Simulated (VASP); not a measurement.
# CoO (Fm-3m) in VASP: single point with r2SCAN+U

Aim: the single point of CoO with r2SCAN+U.

Everything below comes from runs of VASP 6.6.1. Logs are shortened: lines on timing, memory, paths and dates and some standing lists are left out, and cuts for length are marked.

### 1 Starting point

It takes space group Fm-3m (No. 225, cubic). Conventional cell: a = 4.263 Å, b = 4.263 Å, c = 4.263 Å, α = 90.00°, β = 90.00°, γ = 90.00°. Co (site symmetry m-3m) is surrounded by 6 O at 2.13 Å. O (site symmetry m-3m) has 6 Co at 2.13 Å as nearest neighbours.

### 2 Single point, r2SCAN+U

INCAR reads:

```
PREC = Accurate
ENCUT = 520
EDIFF = 1E-6
ISMEAR = 0
SIGMA = 0.05
LREAL = False
LASPH = True
NELM = 150
ALGO = Normal
ISIF = 2
LWAVE = False
LCHARG = False
LMAXMIX = 4
LDAU = True
LDAUTYPE = 2
LDAUL = 2 -1
LDAUU = 2 0
LDAUJ = 0 0
LDAUPRINT = 1
METAGGA = R2SCAN
LMIXTAU = True
NBANDS = 14
```

KPOINTS reads:

```
regular mesh
0
Gamma
  8 8 8
```

POSCAR reads:

```
CoO
1.0
    0.0000000000      2.1315016600      2.1315016600
    2.1315016600      0.0000000000      2.1315016600
    2.1315016600      2.1315016600      0.0000000000
Co O
1 1
Direct
    0.0000000000      0.0000000000      0.0000000000
    0.5000000000      0.5000000000      0.5000000000
```

Potentials or basis: VASP PAW PBE potentials, release 64 (Co, O).

Command:

```bash
cat potpaw_PBE.64/Co/POTCAR potpaw_PBE.64/O/POTCAR > POTCAR
mpirun -np 1 vasp_std > vasp.out
```

OUTCAR:

```text
PREC = Accurate
   ENCUT = 520
   EDIFF = 1E-6
   ISMEAR = 0
   LREAL = False
   LASPH = True
   NELM = 150
   ISIF = 2
   METAGGA = R2SCAN

 ion  position               nearest neighbor table
   1  0.000  0.000  0.000-   2 2.13   2 2.13   2 2.13   2 2.13   2 2.13   2 2.13
   2  0.500  0.500  0.500-   1 2.13   1 2.13   1 2.13   1 2.13   1 2.13   1 2.13

  LATTYP: Found a face centered cubic cell.
 ALAT       =     4.2630033200

  Lattice vectors:

 A1 = (   0.0000000000,   2.1315016600,   2.1315016600)
 A2 = (   2.1315016600,   0.0000000000,   2.1315016600)
 A3 = (   2.1315016600,   2.1315016600,   0.0000000000)

Analysis of symmetry for initial positions (statically):
=====================================================================
 Subroutine PRICEL returns:
 Original cell was already a primitive cell.

 Routine SETGRP: Setting up the symmetry group for a
 face centered cubic supercell.

 Subroutine GETGRP returns: Found 48 space group operations
 (whereof 48 operations were pure point group operations)
 out of a pool of 48 trial point group operations.

The static configuration has the point symmetry O_h .

Analysis of symmetry for dynamics (positions and initial velocities):
=====================================================================
 Subroutine PRICEL returns:
 Original cell was already a primitive cell.

 Routine SETGRP: Setting up the symmetry group for a
 face centered cubic supercell.

 Subroutine GETGRP returns: Found 48 space group operations
 (whereof 48 operations were pure point group operations)
 out of a pool of 48 trial point group operations.

The dynamic configuration has the point symmetry O_h .

 Subroutine INISYM returns: Found 48 space group operations
 (whereof 48 operations are pure point group operations),
 and found     1 'primitive' translations

----------------------------------------------------------------------------------------

                                     Primitive cell

  volume of cell :      19.3681

  direct lattice vectors                    reciprocal lattice vectors
     0.000000000  2.131501660  2.131501660    -0.234576407  0.234576407  0.234576407
     2.131501660  0.000000000  2.131501660     0.234576407 -0.234576407  0.234576407
     2.131501660  2.131501660  0.000000000     0.234576407  0.234576407 -0.234576407

  length of vectors
     3.014398556  3.014398556  3.014398556     0.406298254  0.406298254  0.406298254

  position of ions in fractional coordinates (direct lattice)
     0.000000000  0.000000000  0.000000000
     0.500000000  0.500000000  0.500000000

  ion indices of the primitive-cell ions
   primitive index   ion index
                 1           1
                 2           2

----------------------------------------------------------------------------------------

 KPOINTS: regular mesh

Automatic generation of k-mesh.
 Grid dimensions read from file:
 generate k-points for:    8    8    8

 Generating k-lattice:

  Cartesian coordinates                     Fractional coordinates (reciprocal lattice)
    -0.029322051  0.029322051  0.029322051     0.125000000  0.000000000  0.000000000
     0.029322051 -0.029322051  0.029322051     0.000000000  0.125000000  0.000000000
     0.029322051  0.029322051 -0.029322051     0.000000000  0.000000000  0.125000000

  Length of vectors
     0.050787282  0.050787282  0.050787282

  Shift w.r.t. Gamma in fractional coordinates (k-lattice)
     0.000000000  0.000000000  0.000000000

 Subroutine IBZKPT returns following result:
 ===========================================

 Found     29 irreducible k-points:

 Following reciprocal coordinates:
            Coordinates               Weight
  0.000000  0.000000  0.000000      1.000000
  0.125000  0.000000  0.000000      8.000000
[... 32 lines left out ...]
   PREC   = accura    normal or accurate (medium, high low for compatibility)
   ISTART =      0    job   : 0-new  1-cont  2-samecut
   ICHARG =      2    charge: 1-file 2-atom 10-const
   ISPIN  =      1    spin polarized calculation?
   LNONCOLLINEAR =      F non collinear calculations
   LSORBIT =      F    spin-orbit coupling
   LASPH  =      T    aspherical Exc in radial PAW
   ENCUT  =  520.0 eV  38.22 Ry    6.18 a.u.   5.60  5.60  5.60*2*pi/ulx,y,z
   NELM   =    150;   NELMIN=  2; NELMDL= -5     # of ELM steps
   EDIFF  = 0.1E-05   stopping-criterion for ELM
   LREAL  =      F    real-space projection
[... 7 lines left out ...]
   TEBEG  =    0.0;   TEEND  =   0.0 temperature during run
   PSTRESS=    0.0 pullay stress
   NELECT =      15.0000    total number of electrons
   NUPDOWN=      -1.0000    fix difference up-down
   EMIN   =  10.00;   EMAX   =-10.00  energy-range for DOS
[... 5 lines left out ...]
     AMIX     =   0.40;   BMIX     =  1.00
     AMIX_MAG =   1.60;   BMIX_MAG =  1.00
  volume/ion in A,a.u.               =       9.68        65.35
  Fermi-wavevector in a.u.,A,eV,Ry     =   1.503406  2.841025 30.752286  2.260229
  Thomas-Fermi vector in A             =   2.614520
   LORBIT       =      0    0 simple, 1 ext, 2 COOP (PROOUT), +10 PAW based schemes
 LDA+U is selected, type is set to LDAUTYPE =  2
   angular momentum for each species LDAUL =     2   -1
   U (eV)           for each species LDAUU =   2.0  0.0
   J (eV)           for each species LDAUJ =   0.0  0.0
   METAGGA = R2SCAN    functional components
   LHFCALC =     F    Hartree Fock is set to
   AEXX    =    0.0000 exact exchange contribution
   IVDW    =     0    specifies the selected vdW correction
   LEPSILON=     F    determine dielectric tensor
   LRPA    =     F    only Hartree local field effects (RPA)
 non-spin polarized calculation
 Gauss-broadening in eV      SIGMA  =   0.05
  energy-cutoff  :      520.00
  volume of cell :       19.37
 maximum number of plane-waves:       544
 NGX is ok and might be reduce to    24
   NGX = 11   NGY = 11   NGZ = 11

atom =   1  type =  1  l = 2

 onsite density matrix

spin component  1

  0.9581  0.0000 -0.0000  0.0000 -0.0000
  0.0000  0.9581  0.0000 -0.0000 -0.0000
 -0.0000  0.0000  0.3942 -0.0000  0.0000
  0.0000 -0.0000 -0.0000  0.9581 -0.0000
 -0.0000 -0.0000  0.0000 -0.0000  0.3942

spin component  2

  0.9581  0.0000 -0.0000  0.0000 -0.0000
  0.0000  0.9581  0.0000 -0.0000 -0.0000
 -0.0000  0.0000  0.3942 -0.0000  0.0000
  0.0000 -0.0000 -0.0000  0.9581 -0.0000
 -0.0000 -0.0000  0.0000 -0.0000  0.3942

 occupancies and eigenvectors

  o =  0.3942  v =  0.0000 -0.0000  0.1134  0.0000 -0.9935  0.0000  0.0000  0.0000  0.0000  0.0000      0.0000  0.0000  0.0000  0.0000  0.0000  0.0000  0.0000  0.0000  0.0000  0.0000
  o =  0.3942  v =  0.0000  0.0000  0.0000  0.0000  0.0000  0.0000 -0.0000  0.1134  0.0000 -0.9935      0.0000  0.0000  0.0000  0.0000  0.0000  0.0000  0.0000  0.0000  0.0000  0.0000
  o =  0.3942  v =  0.0000  0.0000  0.0000  0.0000  0.0000  0.0000  0.0000  0.9935  0.0000  0.1134      0.0000  0.0000  0.0000  0.0000  0.0000  0.0000  0.0000  0.0000  0.0000  0.0000
  o =  0.3942  v =  0.0000  0.0000  0.9935  0.0000  0.1134  0.0000  0.0000  0.0000  0.0000  0.0000      0.0000  0.0000  0.0000  0.0000  0.0000  0.0000  0.0000  0.0000  0.0000  0.0000
  o =  0.9581  v =  0.0000 -0.5848  0.0000  0.8111  0.0000  0.0000  0.0000  0.0000  0.0000  0.0000      0.0000  0.0000  0.0000  0.0000  0.0000  0.0000  0.0000  0.0000  0.0000  0.0000
  o =  0.9581  v =  0.0000  0.0000  0.0000  0.0000  0.0000  0.0000 -0.5848  0.0000  0.8111  0.0000      0.0000  0.0000  0.0000  0.0000  0.0000  0.0000  0.0000  0.0000  0.0000  0.0000
  o =  0.9581  v =  0.0000  0.8111 -0.0000  0.5848 -0.0000  0.0000  0.0000  0.0000  0.0000  0.0000      0.0000  0.0000  0.0000  0.0000  0.0000  0.0000  0.0000  0.0000  0.0000  0.0000
  o =  0.9581  v =  0.0000  0.0000  0.0000  0.0000  0.0000  0.0000  0.8111 -0.0000  0.5848 -0.0000      0.0000  0.0000  0.0000  0.0000  0.0000  0.0000  0.0000  0.0000  0.0000  0.0000
  o =  0.9581  v =  1.0000  0.0000  0.0000  0.0000  0.0000  0.0000  0.0000  0.0000  0.0000  0.0000      0.0000  0.0000  0.0000  0.0000  0.0000  0.0000  0.0000  0.0000  0.0000  0.0000
  o =  0.9581  v =  0.0000  0.0000  0.0000  0.0000  0.0000  1.0000  0.0000  0.0000  0.0000  0.0000      0.0000  0.0000  0.0000  0.0000  0.0000  0.0000  0.0000  0.0000  0.0000  0.0000

 number of electron      15.0000008 magnetization

 Free energy of the ion-electron system (eV)
  ---------------------------------------------------
  ext. energy  EPLUGINS =         0.00000000
  ---------------------------------------------------
  free energy    TOTEN  =       -18.92207003 eV

  energy without entropy =      -18.91707179  energy(sigma->0) =      -18.91957091

 E-fermi :   8.0462     XC(G=0): -13.0757

 val. band max:        8.0211066128   @ k =  -0.2500   0.3750   0.1250
 cond. band min:       8.0530824200   @ k =  -0.2500   0.1250   0.0000
 fundamental gap:      0.0319758072
 Fermi energy:         8.0461965743

 k-point     1 :       0.0000    0.0000    0.0000
  band No.  band energies     occupation
      1     -13.7737      2.00000
      2       4.1760      2.00000
      3       4.1760      2.00000
      4       4.1761      2.00000
      5       4.9144      2.00000
      6       4.9145      2.00000
      7       4.9145      2.00000
      8       7.1189      2.00000
      9       7.1193      2.00000
     10       9.3737      0.00000
     11      25.4151      0.00000
     12      26.2925      0.00000
     13      26.2925      0.00000
     14      26.2927      0.00000
[... 377 lines left out ...]
      1     -12.5731      2.00000
      2       0.0832      2.00000
      3       1.7317      2.00000
      4       2.2498      2.00000
      5       5.7031      2.00000
      6       5.7213      2.00000
      7       6.0847      2.00000
      8       8.5701      0.00000
      9       9.1845      0.00000
     10      15.7244      0.00000
     11      17.4554      0.00000
     12      19.7080      0.00000
     13      22.8310      0.00000
     14      29.5300      0.00000

 [... further k-points ...]

------------------------ aborting loop because EDIFF is reached ----------------------------------------

  FORCE on cell =-STRESS in cart. coord.  units (eV):
  Direction    XX          YY          ZZ          XY          YZ          ZX
  --------------------------------------------------------------------------------------
  -------------------------------------------------------------------------------------
  Total       -3.0750107     -3.0750107     -3.0750107     -0.0000000     -0.0000000      0.0000000
  in kB     -254.3725175   -254.3725175   -254.3725175     -0.0000000     -0.0000000      0.0000000
  external PRESSURE =    -254.3725175 kB  Pullay stress =       0.0000000 kB

 VOLUME and BASIS-vectors are now :
 -----------------------------------------------------------------------------
  energy-cutoff  :      520.00
  volume of cell :       19.37
      direct lattice vectors                 reciprocal lattice vectors
     0.000000000  2.131501660  2.131501660    -0.234576407  0.234576407  0.234576407
     2.131501660  0.000000000  2.131501660     0.234576407 -0.234576407  0.234576407
     2.131501660  2.131501660  0.000000000     0.234576407  0.234576407 -0.234576407

 POSITION                                       TOTAL-FORCE (eV/Angst)
 -----------------------------------------------------------------------------------
      0.00000      0.00000      0.00000         0.000000      0.000000      0.000000
      2.13150      2.13150      2.13150        -0.000000     -0.000000     -0.000000
 -----------------------------------------------------------------------------------
    total drift:                                0.000000     -0.000000     -0.000000

  FREE ENERGIE OF THE ION-ELECTRON SYSTEM (eV)
  ---------------------------------------------------
  free  energy   TOTEN  =       -18.9220700318 eV

  energy  without entropy=      -18.9170717900  energy(sigma->0) =      -18.91957091
```

Run time: 55 s. Hardware: 1 thread of Intel Xeon Platinum 8375C at 2.90GHz (Ice Lake), shared host; peak memory 0.14 GiB.

What came out:

| Item | Value |
| --- | --- |
| Free energy | -18.9221 eV |
| Pressure | -25.4 GPa |
| Band gap on the k mesh | none (metal or under the smearing width) |

Levels at points of the mesh, in eV from the Fermi level:
| k point | band 6 | band 7 | band 8 | band 9 | band 10 | band 11 |
| --- | --- | --- | --- | --- | --- | --- |
| (0.00, 0.00, 0.00) | -3.13 | -3.13 | -0.93 | -0.93 | 1.33 | 17.37 |
| (0.50, 0.00, 0.00) | -2.23 | -1.86 | 1.57 | 1.57 | 5.46 | 9.89 |
| (0.50, 0.50, 0.00) | -2.08 | -2.08 | -0.50 | -0.07 | 6.62 | 10.29 |

Eigenvalues of the final occupation matrices:
```
    site  spin  trace               eigenvalues
site 1 d     1   3.66  0.39 0.39 0.96 0.96 0.96
site 1 d     2   3.66  0.39 0.39 0.96 0.96 0.96
```

Caveat: the PAW data sets were made with another functional, which shifts forces and pressure a little; an odd number of electrons without spin polarisation forces a metal; a magnetic or distorted state may lie lower; the run has no spin polarisation; U without spin polarisation on a metal has little footing.
